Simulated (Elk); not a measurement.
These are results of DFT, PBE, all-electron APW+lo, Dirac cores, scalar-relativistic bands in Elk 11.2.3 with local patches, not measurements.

Fixed geometries (conventional cell, sites, source; prototypes and MP cells may be hypothetical) and settings:

TiB2: P6/mmm, a = 3.03 Å, b = 3.03 Å, c = 3.23 Å, α = 90.00°, β = 90.00°, γ = 120.00°; Ti 1a (0.000 0.000 0.000), B 2d (0.333 0.667 0.500); COD 2002799, reported; 12×12×10 k mesh, smearing 0.082 eV, no spin
HfB2: P6/mmm, a = 3.13 Å, b = 3.13 Å, c = 3.48 Å, α = 90.00°, β = 90.00°, γ = 120.00°; Hf 1a (0.000 0.000 0.000), B 2d (0.333 0.667 0.500); MP-relaxed cell mp-1994; 11×11×8 k mesh, smearing 0.082 eV, no spin
MgB2: P6/mmm, a = 3.09 Å, b = 3.09 Å, c = 3.52 Å, α = 90.00°, β = 90.00°, γ = 120.00°; Mg 1a (0.000 0.000 0.000), B 2d (0.333 0.667 0.500); COD 1000026, reported; 12×12×9 k mesh, smearing 0.082 eV, no spin
ZrB2: P6/mmm, a = 3.17 Å, b = 3.17 Å, c = 3.55 Å, α = 90.00°, β = 90.00°, γ = 120.00°; Zr 1a (0.000 0.000 0.000), B 2d (0.333 0.667 0.500); MP-relaxed cell mp-1472; 10×10×8 k mesh, smearing 0.027 eV, no spin
ScB2: P6/mmm, a = 3.15 Å, b = 3.15 Å, c = 3.52 Å, α = 90.00°, β = 90.00°, γ = 120.00°; Sc 1a (0.000 0.000 0.000), B 2d (0.333 0.667 0.500); COD 1510831, reported; 11×11×8 k mesh, smearing 0.082 eV, no spin
YB2: P6/mmm, a = 3.30 Å, b = 3.30 Å, c = 3.85 Å, α = 90.00°, β = 90.00°, γ = 120.00°; Y 1a (0.000 0.000 0.000), B 2d (0.333 0.667 0.500); COD 1510853, reported; 10×10×8 k mesh, smearing 0.027 eV, no spin
NbB2: P6/mmm, a = 3.11 Å, b = 3.11 Å, c = 3.35 Å, α = 90.00°, β = 90.00°, γ = 120.00°; Nb 1a (0.000 0.000 0.000), B 2d (0.333 0.667 0.500); MP-relaxed cell mp-450; 11×11×9 k mesh, smearing 0.082 eV, no spin

Spin–orbit coupling is left out, though it moves levels of the heavy atoms by tenths of an eV or more.

The table gives the B 1s Kohn–Sham level below the Fermi level.

```tsv
compound	level	sphere charge
TiB2 (P6/mmm)	173.01 eV	3.38 e in 1.50 bohr
HfB2 (P6/mmm)	173.44 eV	3.48 e in 1.56 bohr
MgB2 (P6/mmm)	172.21 eV	3.39 e in 1.53 bohr
ZrB2 (P6/mmm)	173.27 eV	3.47 e in 1.57 bohr
ScB2 (P6/mmm)	172.31 eV	3.47 e in 1.57 bohr
YB2 (P6/mmm)	172.51 eV	3.54 e in 1.64 bohr
NbB2 (P6/mmm)	?	3.46 e in 1.55 bohr
```

Question: What belongs in the row "NbB2 (P6/mmm)", column "level"?

Answer: 174.21 eV.

Cost: 7 timed runs behind this (inputs of 3 atoms) took 60 s to 3 min of wall time each (median 79 s), on one thread of AMD EPYC 9B45 (Zen 5) or Arm Neoverse V2 (where recorded). Some hosts were shared with other jobs, which can slow a run.
